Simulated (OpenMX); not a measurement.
# Bi in OpenMX: reference runs

Reference runs on Bi: the cell as given.

All numbers are computed with OpenMX 3.8.5; they aren't measurements. Logs are shortened: lines on timing, memory, paths and dates and some standing lists are left out, and cuts for length are marked.

## Step 1: The cell of the first run

The cell holds a slab with vacuum, 6 atoms: a = 4.526 Å, b = 4.658 Å, c = 21.527 Å, α = 90.00°, β = 90.00°, γ = 90.00°.

The slab is cut from a database's or a generator's crystal, which needn't be the stable form of the element.

## Step 2: Single point, PBE (the (0 0 1) slab of Bi, cut from the database cell, not relaxed)

Input file Bi.dat:

```
System.CurrrentDirectory             ./
System.Name                          Bi
DATA.PATH                            ./DFT_DATA13
level.of.stdout                      1
level.of.fileout                     1
Species.Number                       2
<Definition.of.Atomic.Species
  Bi  Bi8.0-s3p2d2f1         Bi_PBE13
  E   H7.0-s2p1              E
Definition.of.Atomic.Species>

Atoms.Number                         10
Atoms.SpeciesAndCoordinates.Unit     FRAC
<Atoms.SpeciesAndCoordinates
    1  Bi    0.7500000000    0.1571351754    0.3483917950   7.500  7.500
    2  Bi    0.2500000000    0.6556953391    0.3491136348   7.500  7.500
    3  Bi    0.7500000000    0.1214990508    0.4995946285   7.500  7.500
    4  Bi    0.2500000000    0.6200592145    0.5003164683   7.500  7.500
    5  Bi    0.7500000000    0.0828666387    0.6508863652   7.500  7.500
    6  Bi    0.2500000000    0.5814268024    0.6516082050   7.500  7.500
    7  E     0.7500000000    0.0828666387    0.7530812917   0.000  0.000
    8  E     0.2500000000    0.5814268024    0.7538031315   0.000  0.000
    9  E     0.7500000000    0.1571351754    0.2461968685   0.000  0.000
   10  E     0.2500000000    0.6556953391    0.2469187083   0.000  0.000
Atoms.SpeciesAndCoordinates>

Atoms.UnitVectors.Unit               Ang
<Atoms.UnitVectors
     4.5263885800    0.0000000000    0.0000000000
     0.0000000000    4.6584121839    0.0000000000
     0.0000000000    0.0000000000   21.5274874638
Atoms.UnitVectors>

scf.XcType                           GGA-PBE
scf.SpinPolarization                 off
scf.ElectronicTemperature            580.226
scf.energycutoff                     500.0
scf.maxIter                          100
scf.EigenvalueSolver                 band
scf.Kgrid                            7 7 1
scf.Mixing.Type                      rmm-diisk
scf.Init.Mixing.Weight               0.05
scf.Min.Mixing.Weight                0.001
scf.Max.Mixing.Weight                0.3
scf.Mixing.History                   25
scf.Mixing.StartPulay                8
scf.criterion                        1.0e-8
MD.Type                              nomd
```

Potentials or basis: OpenMX 2013 PBE set, Bi8.0-s3p2d2f1, grid cutoff 500 Ry.

Launch:

```console
$ openmx Bi.dat -nt 1 > Bi.std
```

Bi.out:

```text
Required cutoff energy (Ryd) for 3D-grids = 500.0000
      Used cutoff energy (Ryd) for 3D-grids = 485.6249, 505.4839, 494.6527
  Num. of grids of a-, b-, and c-axes = 60, 63, 288

  Num.Grid1.    60
  Num.Grid2.    63
  Num.Grid3.   288

  Cell_Volume =   3063.229950896640 (Bohr^3)
  GridVol     =      0.002813813520 (Bohr^3)
  Cell vectors (bohr) of the grid cell (gtv)
    gtv_a =  0.142560568901,  0.000000000000,  0.000000000000
    gtv_b =  0.000000000000,  0.139732104277,  0.000000000000
    gtv_c =  0.000000000000,  0.000000000000,  0.141253654615
    |gtv_a| =  0.142560568901
    |gtv_b| =  0.139732104277
    |gtv_c| =  0.141253654615

***********************************************************

***********************************************************
                  SCF history at MD= 1
***********************************************************

   SCF=   1  NormRD=  1.000000000000  Uele= -67.807876138563
   SCF=   2  NormRD=  1.135428052313  Uele= -67.863365431948
   SCF=   3  NormRD=  1.108472215047  Uele= -67.899745753793
   SCF=   4  NormRD=  0.749164429055  Uele= -68.387219191620
   SCF=   5  NormRD=  0.510752338717  Uele= -68.708763707141
   SCF=   6  NormRD=  0.351530614570  Uele= -68.918002877887
   SCF=   7  NormRD=  0.244753357318  Uele= -69.052254099295
   SCF=   8  NormRD=  0.172885717064  Uele= -69.136731011076
   SCF=   9  NormRD=  0.075905679953  Uele= -69.106716461343
   SCF=  10  NormRD=  0.067735560121  Uele= -69.150942663144
   SCF=  11  NormRD=  0.018597234999  Uele= -69.105339643945
   SCF=  12  NormRD=  0.127029649268  Uele= -69.089997839849
   SCF=  13  NormRD=  0.001766423829  Uele= -69.082637653733
   SCF=  14  NormRD=  0.000279150708  Uele= -69.083146863362
   SCF=  15  NormRD=  0.000144684613  Uele= -69.083087836149
   SCF=  16  NormRD=  0.000021083617  Uele= -69.083083240205
   SCF=  17  NormRD=  0.000026491560  Uele= -69.083087258682
   SCF=  18  NormRD=  0.000003549952  Uele= -69.083087259856

***********************************************************
        Total energy (Hartree) at MD = 1
***********************************************************

  Uele.        -69.083087259856

  Ukin.        235.921580241662
  UH0.       -3659.417467544454
  UH1.           0.012368123605
  Una.        -197.145971403224
  Unl.         -34.623093841590
  Uxc0.        -45.718012086201
  Uxc1.        -45.718012086201
  Ucore.      3291.175881364729
  Uhub.          0.000000000000
  Ucs.           0.000000000000
  Uzs.           0.000000000000
  Uzo.           0.000000000000
  Uef.           0.000000000000
  UvdW           0.000000000000
  Utot.       -455.512727231673

  Note:
[... 19 lines left out ...]
  (see also PRB 72, 045121(2005) for the energy contributions)

  Chemical potential (Hartree)      -0.154133399739

***********************************************************
           Eigenvalues (Hartree) of SCF KS-eq.
***********************************************************

   Chemical Potential (Hatree) =  -0.15413339973896
   Number of States            =  90.00000000000004
   Eigenvalues
              Up-spin           Down-spin

   kloop=0
   k1=  -0.42857 k2=  -0.42857 k3=   0.00000

    1   -0.98240838142322  -0.98240838142322
    2   -0.98194027893324  -0.98194027893324
    3   -0.98095949907565  -0.98095949907565
    4   -0.98035369776317  -0.98035369776317
    5   -0.97963336959786  -0.97963336959786
    6   -0.97896114521907  -0.97896114521907
[... 44 lines left out ...]
   51    0.01255710471044   0.01255710471044
   52    0.03567888468082   0.03567888468082
   [... 124 higher levels ...]

   kloop=1
   k1=  -0.42857 k2=  -0.28572 k3=   0.00000

    1   -0.98208962722464  -0.98208962722464
    2   -0.98082970392008  -0.98082970392008
    3   -0.98069494846773  -0.98069494846773
    4   -0.97948597675702  -0.97948597675702
    5   -0.97897325461578  -0.97897325461578
    6   -0.97788582716406  -0.97788582716406
[... 44 lines left out ...]
   51   -0.00952272078939  -0.00952272078939
   52   -0.00428305277452  -0.00428305277452
   [... 124 higher levels ...]

   [... 22 further k-points ...]

   kloop=24
   k1=   0.00000 k2=  -0.00000 k3=   0.00000

    1   -0.98471161538252  -0.98471161538252
    2   -0.98468028215243  -0.98468028215243
    3   -0.98381066943825  -0.98381066943825
    4   -0.98205188109584  -0.98205188109584
    5   -0.97902409240462  -0.97902409240462
    6   -0.97899691444107  -0.97899691444107
[... 44 lines left out ...]
   51   -0.00859387253059  -0.00859387253059
   52   -0.00601328354683  -0.00601328354683
   [... 124 higher levels ...]

***********************************************************
                   Mulliken populations
***********************************************************

  Total spin moment (muB)   0.000000000

                    Up spin      Down spin     Sum           Diff
      1   Bi      7.507126968  7.507126968  15.014253936   0.000000000
      2   Bi      7.505757859  7.505757859  15.011515718   0.000000000
      3   Bi      7.479323740  7.479323740  14.958647479   0.000000000
      4   Bi      7.479335058  7.479335058  14.958670117   0.000000000
      5   Bi      7.505725649  7.505725649  15.011451298   0.000000000
      6   Bi      7.507126250  7.507126250  15.014252501   0.000000000
      7    E      0.003718969  0.003718969   0.007437938   0.000000000
      8    E      0.004095467  0.004095467   0.008190934   0.000000000
      9    E      0.004085078  0.004085078   0.008170155   0.000000000
     10    E      0.003704962  0.003704962   0.007409925   0.000000000

 Sum of MulP: up   =    45.00000 down          =    45.00000
              total=    90.00000 ideal(neutral)=    90.00000

  Decomposed Mulliken populations

    1   Bi          Up spin      Down spin     Sum           Diff
            multiple
  s           0    0.963041344  0.963041344   1.926082688   0.000000000
   sum over m      0.963041344  0.963041344   1.926082688   0.000000000
  s           1    0.023496569  0.023496569   0.046993137   0.000000000
   sum over m      0.023496569  0.023496569   0.046993137   0.000000000
  s           2   -0.001821872 -0.001821872  -0.003643745   0.000000000
   sum over m     -0.001821872 -0.001821872  -0.003643745   0.000000000
   sum over m+mul  0.984716040  0.984716040   1.969432081   0.000000000
  px          0    0.417201638  0.417201638   0.834403275   0.000000000
  py          0    0.415043926  0.415043926   0.830087852   0.000000000
  pz          0    0.453408640  0.453408640   0.906817280   0.000000000
   sum over m      1.285654203  1.285654203   2.571308407   0.000000000
  px          1   -0.009004476 -0.009004476  -0.018008953   0.000000000
  py          1   -0.010296205 -0.010296205  -0.020592411   0.000000000
  pz          1   -0.006950890 -0.006950890  -0.013901780   0.000000000
   sum over m     -0.026251572 -0.026251572  -0.052503144   0.000000000
   sum over m+mul  1.259402631  1.259402631   2.518805263   0.000000000
  d3z^2-r^2   0    0.999489824  0.999489824   1.998979648   0.000000000
  dx^2-y^2    0    0.999090055  0.999090055   1.998180110   0.000000000
  dxy         0    0.999184276  0.999184276   1.998368552   0.000000000
  dxz         0    0.999409199  0.999409199   1.998818397   0.000000000
  dyz         0    0.999398749  0.999398749   1.998797497   0.000000000
   sum over m      4.996572102  4.996572102   9.993144205   0.000000000
  d3z^2-r^2   1    0.028028792  0.028028792   0.056057584   0.000000000
  dx^2-y^2    1    0.042581807  0.042581807   0.085163613   0.000000000
  dxy         1    0.057397201  0.057397201   0.114794402   0.000000000
  dxz         1    0.032893445  0.032893445   0.065786890   0.000000000
  dyz         1    0.034572646  0.034572646   0.069145291   0.000000000
   sum over m      0.195473890  0.195473890   0.390947780   0.000000000
   sum over m+mul  5.192045993  5.192045993  10.384091985   0.000000000
  f5z^2-3r^2  0    0.011529969  0.011529969   0.023059938   0.000000000
  f5xz^2-xr^2 0    0.006779746  0.006779746   0.013559491   0.000000000
  f5yz^2-yr^2 0    0.007075473  0.007075473   0.014150946   0.000000000
  fzx^2-zy^2  0   -0.000699423 -0.000699423  -0.001398845   0.000000000
  fxyz        0    0.016449571  0.016449571   0.032899141   0.000000000
  fx^3-3*xy^2 0    0.015719841  0.015719841   0.031439683   0.000000000
  f3yx^2-y^3  0    0.014107126  0.014107126   0.028214252   0.000000000
   sum over m      0.070962304  0.070962304   0.141924607   0.000000000
   sum over m+mul  0.070962304  0.070962304   0.141924607   0.000000000

    2   Bi          Up spin      Down spin     Sum           Diff
            multiple
  s           0    0.962747724  0.962747724   1.925495448   0.000000000
   sum over m      0.962747724  0.962747724   1.925495448   0.000000000
  s           1    0.023682607  0.023682607   0.047365214   0.000000000
   sum over m      0.023682607  0.023682607   0.047365214   0.000000000
  s           2   -0.001883105 -0.001883105  -0.003766211   0.000000000
   sum over m     -0.001883105 -0.001883105  -0.003766211   0.000000000
   sum over m+mul  0.984547226  0.984547226   1.969094452   0.000000000
  px          0    0.416106603  0.416106603   0.832213206   0.000000000
  py          0    0.414012300  0.414012300   0.828024600   0.000000000
  pz          0    0.453692052  0.453692052   0.907384104   0.000000000
   sum over m      1.283810955  1.283810955   2.567621911   0.000000000
  px          1   -0.009206224 -0.009206224  -0.018412449   0.000000000
  py          1   -0.010443475 -0.010443475  -0.020886949   0.000000000
[... 203 lines left out ...]
    8    E          Up spin      Down spin     Sum           Diff
            multiple
  s           0    0.005349190  0.005349190   0.010698380   0.000000000
   sum over m      0.005349190  0.005349190   0.010698380   0.000000000
  s           1    0.001823861  0.001823861   0.003647721   0.000000000
   sum over m      0.001823861  0.001823861   0.003647721   0.000000000
   sum over m+mul  0.007173050  0.007173050   0.014346101   0.000000000
  px          0    0.002904584  0.002904584   0.005809169   0.000000000
  py          0    0.002675234  0.002675234   0.005350467   0.000000000
  pz          0   -0.008657402 -0.008657402  -0.017314803   0.000000000
   sum over m     -0.003077584 -0.003077584  -0.006155167   0.000000000
   sum over m+mul -0.003077584 -0.003077584  -0.006155167   0.000000000

    9    E          Up spin      Down spin     Sum           Diff
            multiple
  s           0    0.005340407  0.005340407   0.010680813   0.000000000
   sum over m      0.005340407  0.005340407   0.010680813   0.000000000
  s           1    0.001821539  0.001821539   0.003643078   0.000000000
   sum over m      0.001821539  0.001821539   0.003643078   0.000000000
   sum over m+mul  0.007161946  0.007161946   0.014323891   0.000000000
  px          0    0.002904813  0.002904813   0.005809626   0.000000000
  py          0    0.002672628  0.002672628   0.005345256   0.000000000
  pz          0   -0.008654309 -0.008654309  -0.017308617   0.000000000
   sum over m     -0.003076868 -0.003076868  -0.006153736   0.000000000
   sum over m+mul -0.003076868 -0.003076868  -0.006153736   0.000000000

   10    E          Up spin      Down spin     Sum           Diff
            multiple
  s           0    0.005206213  0.005206213   0.010412426   0.000000000
   sum over m      0.005206213  0.005206213   0.010412426   0.000000000
  s           1    0.001826172  0.001826172   0.003652343   0.000000000
   sum over m      0.001826172  0.001826172   0.003652343   0.000000000
   sum over m+mul  0.007032385  0.007032385   0.014064769   0.000000000
  px          0    0.002907298  0.002907298   0.005814595   0.000000000
  py          0    0.002668523  0.002668523   0.005337045   0.000000000
  pz          0   -0.008903243 -0.008903243  -0.017806486   0.000000000
   sum over m     -0.003327422 -0.003327422  -0.006654845   0.000000000
   sum over m+mul -0.003327422 -0.003327422  -0.006654845   0.000000000

***********************************************************
       xyz-coordinates (Ang) and forces (Hartree/Bohr)
***********************************************************

<coordinates.forces
  10
    1    Bi     3.39479   0.73200   7.50000  -0.000000004173 -0.000690496937  0.002785254768
    2    Bi     1.13160   3.05450   7.51554  -0.000000001927 -0.001191000735  0.002851535196
    3    Bi     3.39479   0.56599  10.75502  -0.000000001287 -0.000394865035  0.000040924668
    4    Bi     1.13160   2.88849  10.77056   0.000000002111  0.000327748727  0.000090156121
    5    Bi     3.39479   0.38603  14.01195   0.000000001268  0.001268333030 -0.002945216034
    6    Bi     1.13160   2.70853  14.02749   0.000000004055  0.000728109268 -0.002781401424
    7     E     3.39479   0.38603  16.21195   0.000000000064 -0.000084888789  0.000111197916
    8     E     1.13160   2.70853  16.22749   0.000000000050 -0.000119739384  0.000108741664
    9     E     3.39479   0.73200   5.30000  -0.000000000060  0.000112740252 -0.000108197147
   10     E     1.13160   3.05450   5.31554  -0.000000000077  0.000078803258 -0.000110568597
coordinates.forces>

***********************************************************
       Fractional coordinates of the final structure
***********************************************************

     1     Bi     0.75000000000000   0.15713517540000   0.34839179500000
     2     Bi     0.25000000000000   0.65569533910000   0.34911363480000
     3     Bi     0.75000000000000   0.12149905080000   0.49959462850000
     4     Bi     0.25000000000000   0.62005921450000   0.50031646830000
     5     Bi     0.75000000000000   0.08286663870000   0.65088636520000
     6     Bi     0.25000000000000   0.58142680240000   0.65160820500000
     7      E     0.75000000000000   0.08286663870000   0.75308129170000
     8      E     0.25000000000000   0.58142680240000   0.75380313150000
     9      E     0.75000000000000   0.15713517540000   0.24619686850000
    10      E     0.25000000000000   0.65569533910000   0.24691870830000
```

Wall time 7.7 min (1 thread of Arm Neoverse V1, shared host); peak memory 3.9 GiB.

What came out:

```
Free energy            : -12395.1798 eV
Largest force          : 0.165 eV/Å
Band gap on the k mesh : none (metal or under the smearing width)
Work function          : 4.06 eV
```

Forces in eV/Å, atoms in the order of the input:
```
Bi   0.000 -0.036  0.143
Bi   0.000 -0.061  0.147
Bi   0.000 -0.020  0.002
Bi   0.000  0.017  0.005
Bi   0.000  0.065 -0.151
Bi   0.000  0.037 -0.143
```

Levels at points of the mesh, in eV from the Fermi level:
```csv
k point,band 42,band 43,band 44,band 45,band 46,band 47,band 48,band 49
"(0.00, 0.00, 0.00)",-2.01,-1.78,-1.44,-0.28,0.71,1.95,3.28,3.43
```

Caveat: spin-orbit coupling is left out, which moves the levels of the heavy elements; the basis of atomic orbitals isn't converged, which shifts pressures, moduli and gaps.
